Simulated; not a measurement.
H5NO — ¹⁷O NMR of the central transition

Cell: a computed structure from the Materials Project (it need not be an observed phase).

```xyz
28
Lattice="4.9021 0.0000 0.0000 0.0000 6.0024 0.0000 0.0000 0.0000 8.7670" Properties=species:S:1:pos:R:3 pbc="T T T"
H     4.2852    4.2589    4.3493
H     3.6396    4.1957    2.9000
H     2.0550    2.4298    3.2545
H     3.6378    1.8770    5.0058
H     0.4150    2.4745    3.2165
H     3.0680    1.7436    8.7329
H     2.0360    3.5280    7.6001
H     3.7154    4.1254    0.6223
H     0.3961    3.5727    7.6380
H     3.7136    1.8068    7.2835
H     1.8341    4.7448    4.4177
H     1.1885    4.8080    5.8671
H     4.5060    0.5714    5.5126
H     1.1868    1.1242    3.7612
H     2.8661    0.5268    5.5505
H     0.6170    1.2577    0.0342
H     1.2625    1.1944    1.4835
H     2.8472    5.4310    1.1291
H     4.4871    5.4757    1.1670
H     1.2643    4.8783    8.1447
N     3.6780    4.8662    1.3304
N     3.6751    1.1363    5.7139
N     1.2270    4.1375    7.4366
N     1.2241    1.8649    3.0531
O     3.5580    3.8136    3.8468
O     3.7952    2.1889    8.2303
O     1.1069    5.1901    4.9202
O     1.3441    0.8123    0.5367
```

Sites (sets of like atoms) are named by element and the number of their first atom in this list.

The numbers come from a DFT calculation (PBE, plane waves and PAW, scalar-relativistic, 420 eV cutoff, Γ-centred 4×4×3 k-points, Fermi–Dirac smearing 0.02 eV).

¹⁷O has I = 5/2 and Q = -25.58 mb (Pyykkö 2018); at 18.8 T its Larmor frequency is ν₀ = 108.6 MHz. Only the quadrupole interaction is simulated: positions count from each site's isotropic chemical shift, and J coupling is left out, as are shift anisotropy and dipolar coupling, which fast spinning averages.

Question: Simulate the second-order pattern (fast magic-angle spinning, Gaussian broadening 0.4 kHz) of site O (2 H at 0.99–1.02 Å, angle 104°; also 1 H at 2.04 Å).

Answer: The calculation gives C_Q = 7.16 MHz and η = 0.98, so ν_Q = 1.07 MHz and the centre of gravity lies at -34.4 ppm (-3.74 kHz).

| offset (kHz) | height |
| --- | --- |
| -8.692 | 0 |
| -8.456 | 1 |
| -8.219 | 6 |
| -7.982 | 13 |
| -7.746 | 15 |
| -7.509 | 16 |
| -7.273 | 17 |
| -7.036 | 17 |
| -6.800 | 18 |
| -6.563 | 19 |
| -6.327 | 19 |
| -6.090 | 20 |
| -5.853 | 21 |
| -5.617 | 23 |
| -5.380 | 24 |
| -5.144 | 26 |
| -4.907 | 31 |
| -4.671 | 48 |
| -4.434 | 71 |
| -4.197 | 92 |
| -3.961 | 100 |
| -3.724 | 81 |
| -3.488 | 63 |
| -3.251 | 53 |
| -3.015 | 47 |
| -2.778 | 43 |
| -2.542 | 39 |
| -2.305 | 37 |
| -2.068 | 34 |
| -1.832 | 32 |
| -1.595 | 31 |
| -1.359 | 29 |
| -1.122 | 28 |
| -0.886 | 27 |
| -0.649 | 26 |
| -0.412 | 25 |
| -0.176 | 20 |
| 0.061 | 9 |
| 0.297 | 1 |
| 0.534 | 0 |

The largest force is 0.3 eV/Å, so the atoms aren't at the calculated equilibrium and relaxing them would move these values.

Run time: the run behind this (28 atoms in its input) took 29 s on one thread of Intel Xeon Platinum 8259CL (Skylake/Cascade Lake), with a peak memory of 0.6 GiB. The command was `dft run input.yaml --threads 1 --pin off --max-ram 2560MiB --backend cpu --events-out ev --progress --plain --runs-dir out`. The host was shared, so the time is rough. The program was a development build.
